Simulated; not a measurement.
# Li2Si2O5: properties at the relaxed cell, part 3 of 3

Aim: for Li2Si2O5, relax it again with other functionals.

DFT PBE, scalar-relativistic, plane waves, PAW. The steps go on from the part before. Steps at another level of theory say so in their titles or inputs.

**4. The cell under LDA**

input.yaml

```yaml
crystal:
  lattice:
    - [2.9381417236, -7.3840980905, 0.0]
    - [2.9381417236, 7.3840980905, 0.0]
    - [0.0, 0.0, 4.8429788588]
  atoms:
    - { symbol: Li, position: [0.9054736525, 0.7903360678, 0.5030034487] }
    - { symbol: Li, position: [0.0945263475, 0.2096639322, 0.5030034487] }
    - { symbol: Li, position: [0.2096639322, 0.0945263475, 0.0030034487] }
    - { symbol: Li, position: [0.7903360678, 0.9054736525, 0.0030034487] }
    - { symbol: Si, position: [0.4922887023, 0.1964529516, 0.5082273255] }
    - { symbol: Si, position: [0.5077112977, 0.8035470484, 0.5082273255] }
    - { symbol: Si, position: [0.8035470484, 0.5077112977, 0.0082273255] }
    - { symbol: Si, position: [0.1964529516, 0.4922887023, 0.0082273255] }
    - { symbol: O, position: [0.2400763786, 0.0970365735, 0.6011521932] }
    - { symbol: O, position: [0.7599236214, 0.9029634265, 0.6011521932] }
    - { symbol: O, position: [0.9029634265, 0.7599236214, 0.1011521932] }
    - { symbol: O, position: [0.0970365735, 0.2400763786, 0.1011521932] }
    - { symbol: O, position: [0.7297245878, 0.4555057844, 0.6742063485] }
    - { symbol: O, position: [0.2702754122, 0.5444942156, 0.6742063485] }
    - { symbol: O, position: [0.5444942156, 0.2702754122, 0.1742063485] }
    - { symbol: O, position: [0.4555057844, 0.7297245878, 0.1742063485] }
    - { symbol: O, position: [0.5, 0.0, 0.5646613679] }
    - { symbol: O, position: [0.0, 0.5, 0.0646613679] }
basis:
  ecutwfc: 420
kpoints:
  mp_grid: { grid: [4, 4, 6] }
hamiltonian:
  xc: lda
scf:
  occupations: { method: gaussian, width: 0.02 }
output:
  forces: true
  stress: true
  eigenvalues: true
relax:
  adjacent_minimum: "off"
  f_tol: 0.005
  max_steps: 50
  cell: { stress_tol: 0.05 }
```

Command:

```
> dft run input.yaml --threads 8 --pin off --max-ram 22528MiB --backend cpu --events-out ev --progress --plain --runs-dir out
```

The log of the run:

```text
Warning: RAYON_NUM_THREADS=8 ignored (pool sized by the plan → 8); use --threads N
Engine: dft, x86_64-unknown-linux-gnu
Pseudopotentials: kind: paw
Pseudopotential: Li, paw, valence charge 3, recommended cutoff 420 eV (normal), Li.paw
Pseudopotential: Si, paw, valence charge 4, recommended cutoff 420 eV (normal), Si.paw
Pseudopotential: O, paw, valence charge 6, recommended cutoff 420 eV (normal), O.paw
Functional definition: SPW92
  exchange = slater_x
  correlation = pw_c
Crystal: 18 atoms, lattice volume = 210.142 Å³
Basis set: ecut = 420 eV, 4097 PW (Γ)
Bands: 62, of which v1, the nominal top of the filled ones, is band 44 counted from 1 (43 counted from 0)
Symmetry: 4 space group operations
Space group: Ccc2 (ITA 37), of the structure as read, at distance tolerance 5.9e-5 Å
k-points: 28 of 96 (time reversal used)
Non-local potential: Li, projectors of the file, l = 0: 3, l = 1: 2, l = 2: 1
Non-local potential: Si, projectors of the file, l = 0: 2, l = 1: 2, l = 2: 2
Non-local potential: O, projectors of the file, l = 0: 2, l = 1: 2, l = 2: 1
PAW form: soft (Blöchl's): semilocal exchange-correlation on the pseudo side does not see the compensation charge
PAW frozen core: Si, regenerated for the run's functional, and the local potential with it (the file was generated under x = pbe(κ = 0.804, μ = 0.2195149727645171), c = pbe(β = 0.06672455060314922))
PAW frozen core: O, regenerated for the run's functional, and the local potential with it (the file was generated under x = pbe(κ = 0.804, μ = 0.2195149727645171), c = pbe(β = 0.06672455060314922))
PAW one-centre angular grid: Li, 110 points (default); XC on 64 Gauss nodes
PAW one-centre angular grid: Si, 110 points (default); XC on 64 Gauss nodes
PAW one-centre angular grid: O, 110 points (default); XC on 64 Gauss nodes
Initial density: superposition of atomic densities (neutral atoms: chi_scale 0, normalization atom), corrected by the library's trained network
Initial wavefunctions: pseudopotential atomic-orbital guess
Functional: x = slater, c = lda
SCF iter   1: F=—  HF=-8817.317342 eV  |F-HF|=—  |Δ(HF+E_count)|=         —  Δρ=1.38e-2  dr2=3.60e-1  ethr=1.77e-3  ⟨swp⟩=6.3  Hψ=7972  notcnv=0  defer=133
preconditioner: auto → Resta (q_TF=auto, 2.360 Å⁻¹)  ε∞=3.1  [insulator: Δε(μ)=4.805 eV  Ē_g=15.788 eV  σ=0.020 eV  W_gap=1.00  n_scr=44 (ndim 8)  ℏωp=22.9 eV  f_vac=0.118  D(μ)=0.00/eV (n_scr^D=0)  ε∞_Penn≈3.1]
SCF iter   2: F=—  HF=-8817.203675 eV  |F-HF|=—  |Δ(HF+E_count)|=   1.14e-1  Δρ=4.13e-3  dr2=1.39e-2  ethr=4.09e-4  ⟨swp⟩=2.0  Hψ=2870  notcnv=0  defer=325
SCF iter   3: F=—  HF=-8817.197417 eV  |F-HF|=—  |Δ(HF+E_count)|=   6.26e-3  Δρ=1.71e-3  dr2=4.41e-3  ethr=1.58e-5  ⟨swp⟩=2.0  Hψ=2822  notcnv=0  defer=325
SCF iter   4: F=—  HF=-8817.195883 eV  |F-HF|=—  |Δ(HF+E_count)|=   1.53e-3  Δρ=5.77e-4  dr2=6.04e-4  ethr=5.01e-6  ⟨swp⟩=2.0  Hψ=2643  notcnv=0  defer=325
SCF iter   5: F=—  HF=-8817.195786 eV  |F-HF|=—  |Δ(HF+E_count)|=   9.74e-5  Δρ=1.62e-4  dr2=6.58e-5  ethr=6.86e-7  ⟨swp⟩=2.0  Hψ=2251  notcnv=0  defer=325
SCF iter   6: F=—  HF=-8817.195675 eV  |F-HF|=—  |Δ(HF+E_count)|=   1.10e-4  Δρ=3.22e-5  dr2=3.39e-6  ethr=7.47e-8  ⟨swp⟩=2.4  Hψ=2524  notcnv=0  defer=325
SCF iter   7: F=—  HF=-8817.195677 eV  |F-HF|=—  |Δ(HF+E_count)|=   2.03e-6  Δρ=8.61e-6  dr2=1.77e-7  ethr=3.85e-9  ⟨swp⟩=2.5  Hψ=2433  notcnv=0  defer=325
SCF iter   8: F=-8817.195677 eV  HF=-8817.195677 eV  |F-HF|=4.17e-9  |Δ(HF+E_count)|=   5.24e-8  Δρ=2.70e-6  dr2=1.42e-8  ethr=1.14e-10  ⟨swp⟩=13.9  Hψ=8973  notcnv=0
SCF 1 converged in 8 iterations: F = -8817.195677 eV  dr2 = 1.42e-8
relax step   1: F+E_penalty+E_count = -8817.19567723 eV  Δ(F+E_penalty+E_count) = +0.000e0 eV  max|allowed force component| = 2.776e-1 eV/Å  Δτ_max = 0.0000 Å  P = -6.852 GPa  Ω = 210.142 Å³  (8 SCF iters, dr2 threshold 1.00e-7 eV, accepted)
[... from here on, the SCF cycles and remarks between the steps are left out ...]
relax step   2: F+E_penalty+E_count = -8817.39081525 eV  Δ(F+E_penalty+E_count) = -1.951e-1 eV  max|allowed force component| = 1.206e-1 eV/Å  Δτ_max = 0.0126 Å  P = -3.809 GPa  Ω = 204.458 Å³  energy of the carried Pulay correction = +2.744e-2 eV  (6 SCF iters, dr2 threshold 1.80e-6 eV, accepted)
relax step   3: F+E_penalty+E_count = -8817.49923824 eV  Δ(F+E_penalty+E_count) = -1.084e-1 eV  max|allowed force component| = 5.737e-2 eV/Å  Δτ_max = 0.0211 Å  P = +0.356 GPa  Ω = 197.304 Å³  energy of the carried Pulay correction = +6.308e-2 eV  (7 SCF iters, dr2 threshold 1.80e-6 eV, accepted)
relax step   4: F+E_penalty+E_count = -8817.49541971 eV  Δ(F+E_penalty+E_count) = +3.819e-3 eV  max|allowed force component| = 1.186e-1 eV/Å  Δτ_max = 0.0256 Å  P = -0.164 GPa  Ω = 197.250 Å³  energy of the carried Pulay correction = +6.335e-2 eV  (6 SCF iters, dr2 threshold 4.23e-7 eV, rejected (line search))
relax step   5: F+E_penalty+E_count = -8817.50049309 eV  Δ(F+E_penalty+E_count) = -1.255e-3 eV  max|allowed force component| = 6.054e-3 eV/Å  Δτ_max = 0.0095 Å  P = -0.024 GPa  Ω = 197.468 Å³  energy of the carried Pulay correction = +6.225e-2 eV  (9 SCF iters, accepted)
relax step   6: F+E_penalty+E_count = -8817.50061087 eV  Δ(F+E_penalty+E_count) = -1.178e-4 eV  max|allowed force component| = 6.187e-3 eV/Å  Δτ_max = 0.0008 Å  P = +0.001 GPa  Ω = 197.450 Å³  energy of the carried Pulay correction = +6.234e-2 eV  (6 SCF iters, dr2 threshold 2.29e-9 eV, accepted)
relax step   7: F+E_penalty+E_count = -8817.50079864 eV  Δ(F+E_penalty+E_count) = -1.878e-4 eV  max|allowed force component| = 1.025e-3 eV/Å  Δτ_max = 0.0019 Å  P = +0.000 GPa  Ω = 197.416 Å³  energy of the carried Pulay correction = +6.251e-2 eV  (6 SCF iters, dr2 threshold 2.39e-9 eV, accepted)
relax step   8: F+E_penalty+E_count = -8817.45538503 eV  Δ(F+E_penalty+E_count) = +4.541e-2 eV  max|allowed force component| = 1.140e-3 eV/Å  Δτ_max = 0.0000 Å  P = -0.404 GPa  Ω = 197.416 Å³  stress off target by 4.16e-1 GPa  SCF on the basis re-selected at this cell (its energy is not comparable with the rows above)  (6 SCF iters)
relax step   9: F+E_penalty+E_count = -8817.46093916 eV  Δ(F+E_penalty+E_count) = -5.554e-3 eV  max|allowed force component| = 1.714e-2 eV/Å  Δτ_max = 0.0062 Å  P = -0.006 GPa  Ω = 196.532 Å³  energy of the carried Pulay correction = +4.434e-3 eV  (6 SCF iters, dr2 threshold 4.33e-7 eV, accepted)
relax step  10: F+E_penalty+E_count = -8817.46108587 eV  Δ(F+E_penalty+E_count) = -1.467e-4 eV  max|allowed force component| = 4.455e-3 eV/Å  Δτ_max = 0.0010 Å  P = +0.004 GPa  Ω = 196.508 Å³  energy of the carried Pulay correction = +4.553e-3 eV  (5 SCF iters, dr2 threshold 1.84e-8 eV, accepted)
relax step  11: F+E_penalty+E_count = -8817.45657733 eV  Δ(F+E_penalty+E_count) = +4.509e-3 eV  max|allowed force component| = 4.435e-3 eV/Å  Δτ_max = 0.0000 Å  P = -0.018 GPa  Ω = 196.508 Å³  stress off target by 3.23e-2 GPa  SCF on the basis re-selected at this cell (its energy is not comparable with the rows above)  (5 SCF iters)
basis re-selected at this cell: Δ(F+E_penalty+E_count) = +4.509e-3 eV, ΔP = -0.022 GPa vs the last step (what re-selecting the basis moved, of the pressure what is left beyond the Pulay correction that the steps carried, after the strain that the cell walked since its last selection, with what the two solves' SCF thresholds leave and, on support functions, any second-order correction that the steps lacked; it is no measure of the basis error at this ecutwfc). This SCF's stress stands 3.23e-2 GPa from its target on what of the cell is left free (relax.cell.stress_tol is 5.00e-2 GPa) and its largest allowed force component is 4.43e-3 eV/Å (relax.f_tol is 5.00e-3 eV/Å): within both
SCF converged after 5 iterations
Free energy (F): -8817.456577 eV
Harris-Foulkes:  -8817.456577 eV  (|F-HF|=1.46e-11)
Internal energy: -8817.456577 eV  (E = F + TS)
E sigma→0 (E₀):  -8817.456577 eV
Fermi energy:    5.290375 eV
--- Per-component energies (eV) ---
  E_band       = -611.882885
  E_kinetic    = 2048.698163
  E_local      = -5125.446474  (includes V_loc(G=0)·N_el)
  E_nonlocal   = 471.887206
  E_hartree    = 1810.534584
  E_xc         = -997.407341
  E_vxc        = -1190.515937  (∫ρ·V_xc dr)
  E_paw        = -3500.669191  (= ΣΔE_a)
  E_vpaw       = -437.601185  (= ΣTr[D̂ρ^β])
  E_aug_tail   = 0.026103  (compensation charges beyond the density's cutoff)
  E_ewald      = -3526.386165
  E_core_change = 1.306538  (= ΣΔE_core)
  E_smearing   = -0.000000  (= −TS)
  E_closure    = -0.000000  (closes the sum)
  Σ components = -8817.456577   (vs F -8817.456577, Δ=0.00e0)
--- Forces (eV/Å), atoms counted from 1 ---
  atom   1  Li    -0.00124827    -0.00140094    -0.00039395
  atom   2  Li     0.00124827     0.00140094    -0.00039395
  atom   3  Li     0.00124827    -0.00140094    -0.00039395
  atom   4  Li    -0.00124827     0.00140094    -0.00039395
  atom   5  Si     0.00284507    -0.00443480    -0.00252829
  atom   6  Si    -0.00284507     0.00443480    -0.00252829
  atom   7  Si    -0.00284507    -0.00443480    -0.00252829
  atom   8  Si     0.00284507     0.00443480    -0.00252829
  atom   9  O     -0.00359318     0.00245734     0.00126049
  atom  10  O      0.00359318    -0.00245734     0.00126049
  atom  11  O      0.00359318     0.00245734     0.00126049
  atom  12  O     -0.00359318    -0.00245734     0.00126049
  atom  13  O      0.00199204    -0.00024761     0.00214196
  atom  14  O     -0.00199204     0.00024761     0.00214196
  atom  15  O     -0.00199204    -0.00024761     0.00214196
  atom  16  O      0.00199204     0.00024761     0.00214196
  atom  17  O     -0.00000000    -0.00000000    -0.00099871
  atom  18  O      0.00000000     0.00000000    -0.00099871
  max |Σ_I F_I| component: 7.65e-5 eV/Å
--- Stress (GPa, compression-positive) ---
       -0.009091       0.000000      -0.000000
        0.000000      -0.013582       0.000000
       -0.000000       0.000000      -0.032350
  P = ⅓ Tr σ = -0.0183 GPa (-0.183 kbar)
--- Band table (eV; the first three rows and the last of 28) ---
  k-point 0: bands = ["-37.8857", "-37.8495", "-37.8198", "-37.8173", "-16.7068", "-16.2461", "-15.3429", "-14.8332", "-14.8079", "-14.7486", "-13.4469", "-13.3877", "-13.2723", "-13.2447", "-5.9253", "-5.0056", "-4.5028", "-3.3022", "-3.0614", "-2.9685", "-1.7432", "-1.4783", "-1.0580", "-1.0321", "-0.7569", "-0.2252", "-0.1159", "-0.1032", "-0.0406", "0.2657", "0.6530", "0.7808", "0.8650", "1.0548", "1.3317", "1.3893", "1.7140", "1.7554", "1.7826", "1.8427", "2.2451", "2.2891", "2.3119", "2.5593", "7.9378", "10.7357", "11.4309", "11.4995", "11.5980", "11.9955", "12.2418", "12.5280", "12.6418", "12.7485", "12.8102", "12.8482", "13.1404", "13.8993", "14.3875", "14.4466", "14.5376", "14.6675"]
[... 3 lines left out ...]
--- Relaxed structure (9 steps of the walk, 8 accepted, 2 SCFs on fresh bases) ---
  F+E_penalty+E_count = -8817.45657733 eV   max|allowed force component| = 4.435e-3 eV/Å   (the final SCF, on the basis selected at the relaxed cell)
  cell:  # Å, volume = 196.5080 Å³
    - [2.8671978290010545, -7.2519667044200355, 7.89861799163072e-18]
    - [2.8671978290010545, 7.2519667044200355, 7.898617991630683e-18]
    - [1.3019399180082764e-17, -1.1869377950781688e-32, 4.725379997434866]
  atoms:
    - { symbol: Li, position: [0.9053154124944935, 0.7916875408740582, 0.5057597262811219] }
    - { symbol: Li, position: [0.09468458750550654, 0.2083124591259418, 0.5057597262811219] }
    - { symbol: Li, position: [0.2083124591259418, 0.09468458750550654, 0.005759726281121865] }
    - { symbol: Li, position: [0.7916875408740582, 0.9053154124944935, 0.005759726281121866] }
    - { symbol: Si, position: [0.4903287812151788, 0.19606682304580442, 0.5067014278354464] }
    - { symbol: Si, position: [0.5096712187848211, 0.8039331769541955, 0.5067014278354464] }
    - { symbol: Si, position: [0.8039331769541955, 0.5096712187848211, 0.00670142783544636] }
    - { symbol: Si, position: [0.19606682304580442, 0.4903287812151788, 0.006701427835446362] }
    - { symbol: O, position: [0.2369140956232872, 0.09641613696243904, 0.6055423260951158] }
    - { symbol: O, position: [0.763085904376713, 0.9035838630375611, 0.6055423260951158] }
    - { symbol: O, position: [0.9035838630375611, 0.763085904376713, 0.10554232609511568] }
    - { symbol: O, position: [0.09641613696243904, 0.2369140956232872, 0.10554232609511568] }
    - { symbol: O, position: [0.7339228875956825, 0.4612993273057408, 0.6674770973105466] }
    - { symbol: O, position: [0.2660771124043175, 0.5387006726942591, 0.6674770973105466] }
    - { symbol: O, position: [0.5387006726942591, 0.2660771124043175, 0.16747709731054652] }
    - { symbol: O, position: [0.4612993273057408, 0.7339228875956825, 0.16747709731054652] }
    - { symbol: O, position: [0.5, -2.904262004114139e-17, 0.5668788446555392] }
    - { symbol: O, position: [-2.7907417662673253e-17, 0.5, 0.06687884465553916] }
```

Run time: 42 s. Hardware: 8 threads of Intel Xeon Platinum 8488C (Sapphire Rapids), shared host; peak memory 1.1 GiB.

Relaxation path:

| step | E - E(step 1) (eV/cell) | largest force component (eV/Å) | pressure (GPa) | volume (Å³) |
| --- | --- | --- | --- | --- |
| 1 | 0.0000 | 0.2776 | -6.85 | 210.14 |
| 2 | -0.1951 | 0.1206 | -3.81 | 204.46 |
| 3 | -0.3036 | 0.0574 | 0.36 | 197.30 |
| 4 | -0.2997 | 0.1186 | -0.16 | 197.25 |
| 5 | -0.3048 | 0.0061 | -0.02 | 197.47 |
| 6 | -0.3049 | 0.0062 | 0.00 | 197.45 |
| 7 | -0.3051 | 0.0010 | 0.00 | 197.42 |
| 8 | -0.2597 | 0.0011 | -0.40 | 197.42 |
| 9 | -0.2653 | 0.0171 | -0.01 | 196.53 |
| 10 | -0.2654 | 0.0045 | 0.00 | 196.51 |
| 11 | -0.2609 | 0.0044 | -0.02 | 196.51 |

Step 1 is the start. Steps 8, 11 each repeat the geometry before them on a plane-wave basis chosen anew, so the energy can jump there without any move. Step 4 was tried and not accepted.

Lengths and angles in the start's conventional setting:

|  | before | after | change |
| --- | --- | --- | --- |
| a (Å) | 5.876 | 5.734 | -2.4 % |
| b (Å) | 14.768 | 14.504 | -1.8 % |
| c (Å) | 4.843 | 4.725 | -2.4 % |
| volume (Å³/atom) | 11.67 | 10.92 | -6.5 % |
| shortest distance (Å) | 1.595 | 1.577 | -1.1 % |
| space group (0.01 Å) | Ccc2 | Ccc2 | same |

Forces and stress were held to the start's 4 operations: a distortion of lower symmetry was not tested.

**5. One structure, several functionals**

Lengths are those of the vectors of the cell that was run.

```
functional  a (Å)  b (Å)  c (Å)  volume (Å³/atom)  against the listed cell  gap on the mesh (eV)
       PBE  7.947  7.947  4.843             11.67                   +4.0 %                  5.21
    PBEsol  7.893  7.893  4.790             11.38                   +1.3 %                  5.21
PBE+D3(BJ)  7.885  7.885  4.789             11.32                   +0.8 %                  5.33
       LDA  7.798  7.798  4.725             10.92                   -2.8 %                  5.30
```

**6. What this shows**

What follows sums up all 3 parts.

The volumes rise in the order LDA, PBE+D3(BJ), PBEsol, PBE, over 6.9 %. PBE+D3(BJ) comes nearest to the reported cell (+0.8 %).
